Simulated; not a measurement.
**Two-dimensional strain map in ZrOs**

The calculation used an electronic-structure code, DFT r2SCAN, scalar-relativistic, plane waves, PAW. The runs took a 500 eV cutoff, a Γ-centred 14×14×14 mesh and Gaussian smearing (0.15 eV). Spin–orbit coupling is left out, which can shift energies with elements as heavy as these. No spin polarisation. Energies are free energies at this smearing, counted from the undisturbed cell; pressure is positive in compression.

The undisturbed cell (as given, not relaxed at this level; it stands at 2.0 GPa, and it needn't be the usual structure):

```
Zr Os
1.0
     3.26300    0.00000    0.00000
     0.00000    3.26300    0.00000
     0.00000    0.00000    3.26300
Zr Os
1 1
Direct
  0.50000 0.50000 0.50000
  0.00000 0.00000 0.00000
```

The cell is strained by p along both x and y and by q along z, fractional coordinates fixed. Points are written (p, q).

Energy above the undisturbed cell in meV/atom (a dash: not computed):

| p \ q | -0.050 | -0.025 | 0.000 | 0.025 | 0.050 |
| --- | --- | --- | --- | --- | --- |
| -0.050 | 354.8 | 252.8 | 186.6 | 150.1 | 135.6 |
| -0.025 | 165.3 | 90.8 | 50.0 | 38.9 | 51.7 |
| 0.000 | 72.2 | ? | 0.0 | 7.9 | ? |
| 0.025 | 60.3 | 27.0 | 23.8 | 47.0 | 93.3 |
| 0.050 | 115.9 | 98.9 | 109.8 | ? | ? |

(1) Fill in the withheld energies.

Results:

(1) (0.000, -0.025): 20.1; (0.000, 0.050): 40.0; (0.050, 0.025): 145.4; (0.050, 0.050): 202.8.

Time and hardware: 25 of the runs behind this (r2SCAN single point; inputs of 2 atoms) took 6.9 to 31 s of wall time each (median 21 s), on one thread of Arm Neoverse V1 or Arm Neoverse V2. Launch command: `dft run input.yaml --threads 1 --pin off --max-ram 2560MiB --backend cpu --events-out ev --progress --plain --runs-dir out`. The hosts were shared with other jobs. The program was a development build.
